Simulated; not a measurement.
## FeCo: energy along a strain

FeCo, Cmmm, a = 2.833 Å, b = 4.014 Å, c = 3.995 Å (as given, not relaxed at this level: 1.5 GPa). The structure is a Materials Project entry; whether it is the stable form wasn't checked. The program: PBE, PAW, 420 eV, Γ-centred 20×20×12 mesh on 2 atoms, Gaussian smearing 0.15 eV; collinear spin, largest moment 2.6 μB. Cell vectors (Å): 1.417 -2.007 0.000; 1.417 2.007 0.000; 0.000 0.000 3.995. The cell is strained by x per cent times the pattern (0 1 0 0 0 0) in the order xx yy zz yz xz xy (engineering shears), with fractional coordinates held. y is the free energy over the start, V0 = 11.359 Å³/atom.

```tsv
x (%)	y (meV/atom)
-6.00	59.94
-3.00	16.97
0.00	0.00
1.50	?
4.50	16.12
6.00	30.43
```

Task: Fit y = c1 x + c2 x² + c3 x³ to the other rows, get the stiffness along the pattern, and predict the missing energy.

Result: Least squares on the rows shown. y = −1.6462 x + 1.2566 x² − 0.022487 x³. The clamped-ion stiffness p·C·p = 2 × 12.57 eV × 160.2 / 11.359 Å³ = 354 GPa, which is C22 in these axes (second derivative at the start, which stands under stress). At x = 1.50 the fit asked for gives 0.28 meV/atom. The run gave 0.32 meV/atom, so the fit is 0.04 meV/atom too low, within the rms miss on the fitted rows (0.10 meV/atom).

Only parallel moments were tried here.

Cost: 6 runs of about 16 core-minutes in all, on Intel Xeon Processor @ 2.50GHz (Skylake/Cascade Lake) (shared hosts).